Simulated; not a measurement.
# Relaxation of YCuO2

Wanted: the geometry at rest of YCuO2 (a crystal from a database, its volume scaled a little), relaxing cell and atoms, and its electronic structure there.

A COD entry behind a cell of this session may itself be a prediction, so a difference from it is no test against experiment.

Program: an electronic-structure code. Level of theory: DFT, r2SCAN, with U = 3.55 eV and J = 0.99 eV on Cu d, collinear spin, plane waves, PAW. These are calculated values, not measurements.

## 1. The cell

Symmetry: P6_3/mmc, No. 194, hexagonal system. The conventional cell has a = 3.575 Å, b = 3.575 Å, c = 11.521 Å, α = 90.00°, β = 90.00°, γ = 120.00°. Y (site symmetry -3m) is surrounded by 6 O at 2.31 Å. O (site symmetry 3m) has 1 Cu at 1.84 Å and 3 Y at 2.31 Å as nearest neighbours. Cu (site symmetry -6m2) is surrounded by 2 O at 1.84 Å.

Structure file:

```
Y O Cu
1.0
     3.57533    0.00000    0.00000
    -1.78767    3.09632    0.00000
     0.00000    0.00000   11.52104
Y O Cu
2 4 2
Cartesian
  0.0000 0.0000 0.0000
  0.0000 0.0000 5.7605
  -0.0002 2.0643 1.0427
  1.7875 1.0320 6.8032
  -0.0002 2.0643 4.7179
  1.7877 1.0323 10.4784
  -0.0002 2.0643 2.8803
  1.7875 1.0320 8.6408
```

It starts from an earlier solution of the starting cell (checkpoint.read).

## 2. The walk to rest

Contents of input.yaml:

```yaml
crystal:
  lattice:
    - [3.57533183, 0.0, 0.0]
    - [-1.78766592, 3.09632405, 0.0]
    - [0.0, 0.0, 11.5210413]
  atoms:
    - { symbol: "Y", position: [0.0, 0.0, 0.0] }
    - { symbol: "Y", position: [0.0, 0.0, 0.5] }
    - { symbol: O, position: [0.3333, 0.6667, 0.0905] }
    - { symbol: O, position: [0.6666, 0.3333, 0.5905] }
    - { symbol: O, position: [0.3333, 0.6667, 0.4095] }
    - { symbol: O, position: [0.6667, 0.3334, 0.9095] }
    - { symbol: Cu, position: [0.3333, 0.6667, 0.25] }
    - { symbol: Cu, position: [0.6666, 0.3333, 0.75] }
kpoints:
  mp_grid: { grid: [8, 8, 2], shift: [0, 0, 0] }
magnetization:
  spin_polarized: true
scf:
  occupations: { method: gaussian, width: 0.0139 }
  lower_state_search: "off"
hamiltonian:
  pseudopotentials: { kind: paw }
  xc: r2scan
  hubbard:
    projectors: all-electron-ortho-atomic
    sites: [{ species: Cu, l: d, u: 3.55, j: 0.99 }]
basis:
  ecutwfc: 500
  fft_grid_basis: typed
relax:
  max_steps: 80
  cell: { p_target: 0.0 }
output:
  forces: true
  stress: true
  eigenvalues: true
  bader: true
  populations: true
  elf: true
  write_potential: true
  volumetric_format: npy
  dos:
    e_range: [-12, 8]
    de: 0.05
    projected: { site_lists: { Cu: [Cu], O: [O], "Y": ["Y"] } }
  write_density: true
checkpoint:
  read: saved_state
```

Command:

```bash
$ dft run input.yaml --threads 2 --pin off --max-ram 4096MiB --backend cpu --events-out ev --progress --plain --runs-dir out
```

Before running it: what results should come out? Wanted: moves; energy gained; largest move; cell; volume; pressure at the end; gap; least direct gap; Bader charges.

As calculated:

| quantity | value |
| --- | --- |
| moves | 4 |
| energy gained | 8.9 meV/atom |
| largest move | 0.00 Å |
| space group (0.01 Å), before / after | P6_3/mmc / P6_3/mmc |
| cell | a = 3.524 Å, b = 3.524 Å, c = 11.417 Å, α = 90.00°, β = 90.00°, γ = 120.00° |
| volume | 15.35 Å³/atom (-3.7 %) |
| pressure at the end | 0.00 GPa |
| gap (mesh) | 3.31 eV, indirect |
| least direct gap | 3.51 eV |
| Bader charges | Y +2.23, O -1.38, Cu +0.53 e |
| moments | none |

The volume shrank by 3.7 %, and the atoms end where they began within the cell; the energy fell by 8.9 meV per atom. The levels show a gap of 3.31 eV, with the least direct gap at 3.51 eV. By Bader's partition Y gives up most (+2.23 e) and O takes most (-1.38 e). The spin density vanishes in this state.

Caveats: an input typed no starting moments.

Time and hardware: the run behind this (8 atoms in its input) took 11 min (wall time) on 2 threads of Arm Neoverse N1, with a peak memory of 1.4 GiB. The host was shared, so the time is rough. The program was a development build.
